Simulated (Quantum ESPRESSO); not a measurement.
# HfZrC2 (P4/mmm) in Quantum ESPRESSO: reference runs

Reference runs on HfZrC2: the cell as given and a disturbed copy.

All numbers are computed with Quantum ESPRESSO 7.5; they aren't measurements. Logs are shortened: lines on timing, memory, paths and dates and some standing lists are left out, and cuts for length are marked.

## Step 1: Starting point

Symmetry: P4/mmm, No. 123, tetragonal system. The conventional cell has a = 3.306 Å, b = 3.306 Å, c = 4.668 Å, α = 90.00°, β = 90.00°, γ = 90.00°. Hf (site symmetry 4/mmm) is surrounded by 6 C at 2.33 to 2.34 Å. Around Zr (site symmetry 4/mmm) lie 6 C at 2.33 to 2.34 Å. C (site symmetry 4/mmm) has 2 Zr at 2.33 Å and 4 Hf at 2.34 Å as nearest neighbours. C (site symmetry 4/mmm) has 2 Hf at 2.33 Å and 4 Zr at 2.34 Å as nearest neighbours.

The cell comes from a database or a generator and needn't be the stable form of this composition.

## Step 2: Single point, PBE

Input file pw.in:

```
&CONTROL
  calculation = 'scf'
  prefix = 'pwscf'
  outdir = './tmp'
  pseudo_dir = './pseudo'
  tprnfor = .true.
  tstress = .true.
  disk_io = 'nowf'
/
&SYSTEM
  ibrav = 0
  nat = 4
  ntyp = 3
  ecutwfc = 60
  ecutrho = 440
  nbnd = 24
  occupations = 'smearing'
  smearing = 'fd'
  degauss = 0.00367493
/
&ELECTRONS
  conv_thr = 8d-10
  electron_maxstep = 120
  mixing_beta = 0.5
/
ATOMIC_SPECIES
Hf   178.4900 Hf-sp.oncvpsp.upf
Zr    91.2240 Zr_pbe_v1.uspp.F.UPF
C     12.0110 C.pbe-n-kjpaw_psl.1.0.0.UPF
CELL_PARAMETERS angstrom
   3.3062983200    0.0000000000    0.0000000000
   0.0000000000    3.3062983200    0.0000000000
   0.0000000000    0.0000000000    4.6678928000
ATOMIC_POSITIONS crystal
Hf     0.0000000000    0.0000000000    0.0000000000
Zr     0.5000000000    0.5000000000    0.5000000000
C      0.5000000000    0.5000000000    0.0000000000
C      0.0000000000    0.0000000000    0.5000000000
K_POINTS automatic
8 8 6 0 0 0
```

Potentials or basis: SSSP 1.3 efficiency PBE.

Command:

```sh
OMP_NUM_THREADS=1 pw.x -in pw.in > pw.out
```

pw.out:

```text
This program is part of the open-source Quantum ESPRESSO suite
     for quantum simulation of materials; please cite
         "P. Giannozzi et al., J. Phys.:Condens. Matter 21 395502 (2009);
         "P. Giannozzi et al., J. Phys.:Condens. Matter 29 465901 (2017);
         "P. Giannozzi et al., J. Chem. Phys. 152 154105 (2020);
     in publications or presentations arising from this work. More details at

     file C.pbe-n-kjpaw_psl.1.0.0.UPF: wavefunction(s)  2S 2P renormalized
     Message from routine setup:
     using ibrav=0 with symmetry is DISCOURAGED, use correct ibrav instead

     G-vector sticks info
     --------------------
     sticks:   dense  smooth     PW     G-vecs:    dense   smooth      PW
     Sum        1361     749    225                53707    21663    3607

     Using Slab Decomposition

     bravais-lattice index     =            0
     lattice parameter (alat)  =       6.2480  a.u.
     unit-cell volume          =     344.3512 (a.u.)^3
     number of atoms/cell      =            4
     number of atomic types    =            3
     number of electrons       =        32.00
     number of Kohn-Sham states=           24
     kinetic-energy cutoff     =      60.0000  Ry
     charge density cutoff     =     440.0000  Ry
     scf convergence threshold =      8.0E-10
     mixing beta               =       0.5000
     number of iterations used =            8  plain     mixing
     Exchange-correlation= SLA  PW   PBX  PBC
                           (   1   4   3   4   0   0   0)

     celldm(1)=   6.247998  celldm(2)=   0.000000  celldm(3)=   0.000000
     celldm(4)=   0.000000  celldm(5)=   0.000000  celldm(6)=   0.000000

     crystal axes: (cart. coord. in units of alat)
               a(1) = (   1.000000   0.000000   0.000000 )
               a(2) = (   0.000000   1.000000   0.000000 )
               a(3) = (   0.000000   0.000000   1.411818 )

     reciprocal axes: (cart. coord. in units 2 pi/alat)
               b(1) = (  1.000000  0.000000  0.000000 )
               b(2) = (  0.000000  1.000000  0.000000 )
               b(3) = (  0.000000  0.000000  0.708306 )

     PseudoPot. # 1 for Hf read from file:
     Hf-sp.oncvpsp.upf
     Pseudo is Norm-conserving + core correction, Zval = 12.0
     Generated using ONCVPSP code by D. R. Hamann
     Using radial grid of 1656 points,  8 beta functions with:
                l(1) =   0
                l(2) =   0
                l(3) =   1
                l(4) =   1
                l(5) =   2
                l(6) =   2
                l(7) =   3
                l(8) =   3

     PseudoPot. # 2 for Zr read from file:
     Zr_pbe_v1.uspp.F.UPF
     Pseudo is Ultrasoft + core correction, Zval = 12.0
     Generated by new atomic code, or converted to UPF format
     Using radial grid of  887 points,  6 beta functions with:
                l(1) =   0
                l(2) =   0
                l(3) =   1
                l(4) =   1
                l(5) =   2
                l(6) =   2
     Q(r) pseudized with  6 coefficients,  rinner =    1.200   1.200   1.200
                                                       1.200   1.200

     PseudoPot. # 3 for C  read from file:
     C.pbe-n-kjpaw_psl.1.0.0.UPF
     Pseudo is Projector augmented-wave + core cor, Zval =  4.0
     Generated using "atomic" code by A. Dal Corso  v.5.1
     Shape of augmentation charge: PSQ
     Using radial grid of 1073 points,  4 beta functions with:
                l(1) =   0
                l(2) =   0
                l(3) =   1
                l(4) =   1
     Q(r) pseudized with 0 coefficients

     atomic species   valence    mass     pseudopotential
     Hf               12.00   178.49000     Hf( 1.00)
     Zr               12.00    91.22400     Zr( 1.00)
     C                 4.00    12.01100     C ( 1.00)

     16 Sym. Ops., with inversion, found

   Cartesian axes

     site n.     atom                  positions (alat units)
         1        Hf     tau(   1) = (   0.0000000   0.0000000   0.0000000  )
         2        Zr     tau(   2) = (   0.5000000   0.5000000   0.7059092  )
         3        C      tau(   3) = (   0.5000000   0.5000000   0.0000000  )
         4        C      tau(   4) = (   0.0000000   0.0000000   0.7059092  )

     number of k points=    60  Fermi-Dirac smearing, width (Ry)=  0.0037
                       cart. coord. in units 2pi/alat
        k(    1) = (   0.0000000   0.0000000   0.0000000), wk =   0.0052083
        k(    2) = (   0.0000000   0.0000000   0.1180511), wk =   0.0104167
        k(    3) = (   0.0000000   0.0000000   0.2361021), wk =   0.0104167
        k(    4) = (   0.0000000   0.0000000  -0.3541532), wk =   0.0052083
        k(    5) = (   0.0000000   0.1250000   0.0000000), wk =   0.0208333
        k(    6) = (   0.0000000   0.1250000   0.1180511), wk =   0.0416667
[... 52 lines left out ...]
        k(   59) = (  -0.5000000  -0.5000000   0.2361021), wk =   0.0104167
        k(   60) = (  -0.5000000  -0.5000000  -0.3541532), wk =   0.0052083

     Dense  grid:    53707 G-vectors     FFT dimensions: (  45,  45,  60)

     Smooth grid:    21663 G-vectors     FFT dimensions: (  32,  32,  45)

     Initial potential from superposition of free atoms

     starting charge      31.9959, renormalised to      32.0000

     negative rho (up, down):  6.053E-02 0.000E+00
     Starting wfcs are   31 randomized atomic wfcs

     Self-consistent Calculation

     iteration #  1     ecut=    60.00 Ry     beta= 0.50
     Davidson diagonalization with overlap
     ethr =  1.00E-02,  avg # of iterations =  2.2

     negative rho (up, down):  6.244E-02 0.000E+00

     total energy              =    -248.65369417 Ry
     estimated scf accuracy    <       1.22292310 Ry

     iteration #  2     ecut=    60.00 Ry     beta= 0.50
     Davidson diagonalization with overlap
     ethr =  3.82E-03,  avg # of iterations =  2.8
[... 87 lines left out ...]
     iteration # 12     ecut=    60.00 Ry     beta= 0.50
     Davidson diagonalization with overlap
     ethr =  3.35E-12,  avg # of iterations =  2.5

     negative rho (up, down):  6.395E-02 0.000E+00

     End of self-consistent calculation

          k = 0.0000 0.0000 0.0000 (  2725 PWs)   bands (ev):

   -45.8606 -32.7898 -14.6320 -14.4428 -14.4428 -10.9272 -10.7063 -10.7063
     3.4121   4.9658  12.9184  13.4649  15.2154  15.2154  16.2096  16.2096
    16.2177  16.4622  16.4622  16.4989  18.2759  18.3271  20.1771  21.4524

          k = 0.0000 0.0000 0.1181 (  2706 PWs)   bands (ev):

   -45.8606 -32.7899 -14.6288 -14.4418 -14.4418 -10.9447 -10.7077 -10.7077
     3.6297   5.0394  12.4697  13.6081  14.7009  15.1114  15.1114  15.4856
    15.4856  16.1912  17.5093  17.5093  18.3683  19.7154  20.0380  21.4487
[... 337 lines left out ...]
          k =-0.5000-0.5000 0.2361 (  2680 PWs)   bands (ev):

   -45.8357 -32.7172 -14.7225 -14.7225 -14.5522 -11.0972 -11.0972 -10.8865
     5.4158   5.5261  12.6126  12.6126  12.8524  12.9791  12.9791  13.1522
    17.1698  17.1698  20.1889  20.1889  20.9833  21.6829  21.8430  21.9126

          k =-0.5000-0.5000-0.3542 (  2696 PWs)   bands (ev):

   -45.8357 -32.7171 -14.7204 -14.7204 -14.5552 -11.1010 -11.1010 -10.8930
     5.6243   5.7332  12.2495  12.5189  12.5189  12.5680  12.8991  12.8991
    18.5858  18.5858  18.8790  18.8790  20.9860  21.9163  22.4235  22.4569

     the Fermi energy is    15.2210 ev

!    total energy              =    -249.13231451 Ry
     estimated scf accuracy    <          6.0E-10 Ry
     smearing contrib. (-TS)   =      -0.00030440 Ry
     internal energy E=F+TS    =    -249.13201011 Ry

     The total energy is F=E-TS. E is the sum of the following terms:
     one-electron contribution =     -16.89953316 Ry
     hartree contribution      =      25.60876744 Ry
     xc contribution           =     -55.66790822 Ry
     ewald contribution        =    -189.82913169 Ry
     one-center paw contrib.   =     -12.34420448 Ry

     convergence has been achieved in  12 iterations

     negative rho (up, down):  6.395E-02 0.000E+00

     Forces acting on atoms (cartesian axes, Ry/au):

     atom    1 type  1   force =     0.00000000    0.00000000    0.00000000
     atom    2 type  2   force =     0.00000000    0.00000000    0.00000000
     atom    3 type  3   force =     0.00000000    0.00000000    0.00000000
     atom    4 type  3   force =     0.00000000    0.00000000    0.00000000

     Total force =     0.000000     Total SCF correction =     0.000000

     Computing stress (Cartesian axis) and pressure

     negative rho (up, down):  6.395E-02 0.000E+00
          total   stress  (Ry/bohr**3)                   (kbar)     P=       10.21
   0.00006605   0.00000000   0.00000000            9.72        0.00        0.00
   0.00000000   0.00006605   0.00000000            0.00        9.72        0.00
   0.00000000   0.00000000   0.00007620            0.00        0.00       11.21

=------------------------------------------------------------------------------=
   JOB DONE.
=------------------------------------------------------------------------------=
```

Wall time 58 s (1 thread of Arm Neoverse V2, shared host); peak memory 0.32 GiB.

What came out:

```
Free energy            : -3389.6178 eV
Pressure               : 1.0 GPa
Band gap on the k mesh : none (metal or under the smearing width)
```

Stress tensor (GPa, compression positive):
```
0.97 0.00 0.00
0.00 0.97 0.00
0.00 0.00 1.12
```

Levels at points of the mesh, in eV from the Fermi level:
```csv
k point,band 13,band 14,band 15,band 16,band 17,band 18,band 19,band 20
"(0.00, 0.00, 0.00)",-0.01,-0.01,0.99,0.99,1.00,1.24,1.24,1.28
"(0.00, 0.00, -0.50)",-0.64,-0.45,-0.45,-0.43,-0.33,-0.33,3.60,4.23
"(0.00, -0.50, 0.00)",-2.63,-2.53,-2.48,-2.18,3.20,3.72,4.38,4.61
"(0.00, -0.50, -0.50)",-2.99,-2.99,-2.92,-2.91,4.62,4.71,4.89,5.25
"(-0.50, -0.50, 0.00)",-1.75,-1.75,-0.13,0.01,0.01,0.14,4.68,5.05
"(-0.50, -0.50, -0.50)",-2.70,-2.65,-2.32,-2.32,3.36,3.36,3.66,3.66
```

The run has no spin-orbit coupling, so splittings on Hf are missing.

## Step 3: Single point, PBE (atoms moved at random, drawn with an rms of 0.05 Å)

pw.in, as its differences from that of step 2:

```diff
@@ -34,6 +34,6 @@
 ATOMIC_POSITIONS crystal
-Hf     0.0000000000    0.0000000000    0.0000000000
-Zr     0.5000000000    0.5000000000    0.5000000000
-C      0.5000000000    0.5000000000    0.0000000000
-C      0.0000000000    0.0000000000    0.5000000000
+Hf     0.0106520000   -0.0020330000    0.0021560000
+Zr     0.5068690000    0.5088940000    0.4889590000
+C      0.4978390000    0.5139460000    0.0017910000
+C      0.0037050000   -0.0014360000    0.4978450000
 K_POINTS automatic
```

Potentials or basis: SSSP 1.3 efficiency PBE.

Command:

```sh
OMP_NUM_THREADS=1 pw.x -in pw.in > pw.out
```

It took 2.8 min on 1 thread of Arm Neoverse V2, shared host; peak memory 0.45 GiB.

Results (log left out):

* Free energy: -3389.5721 eV
* Pressure: 1.6 GPa
* Largest force: 0.925 eV/Å
* Band gap on the k mesh: none (metal or under the smearing width)

Forces in eV/Å, atoms in the order of the input:
```
Hf  -0.287  0.354 -0.574
Zr  -0.097 -0.249  0.885
C    0.284 -0.321 -0.270
C    0.100  0.217 -0.042
```

Stress tensor (GPa, compression positive):
```
 1.52 -0.30  0.10
-0.30  1.42 -0.15
 0.10 -0.15  1.85
```

Levels at points of the mesh, in eV from the Fermi level:
| k point | band 14 | band 15 | band 16 | band 17 | band 18 | band 19 |
| --- | --- | --- | --- | --- | --- | --- |
| (0.00, 0.00, 0.00) | -0.01 | 0.85 | 0.93 | 0.95 | 1.29 | 1.37 |
| (0.00, 0.00, -0.50) | -0.69 | -0.47 | -0.32 | -0.21 | -0.02 | 3.60 |
| (0.00, -0.50, 0.00) | -2.53 | -2.46 | -2.17 | 3.19 | 3.75 | 4.37 |
| (0.00, -0.50, -0.50) | -2.97 | -2.91 | -2.90 | 4.64 | 4.73 | 4.89 |
| (-0.50, -0.50, 0.00) | -1.75 | -0.11 | 0.02 | 0.02 | 0.18 | 4.69 |
| (-0.50, -0.50, -0.50) | -2.67 | -2.31 | -2.27 | 3.25 | 3.26 | 3.80 |
| (-0.50, 0.00, 0.00) | -2.52 | -2.46 | -2.17 | 3.22 | 3.72 | 4.41 |
| (-0.50, 0.00, 0.50) | -2.96 | -2.91 | -2.90 | 4.64 | 4.72 | 4.89 |

The run has no spin-orbit coupling, so splittings on Hf are missing.
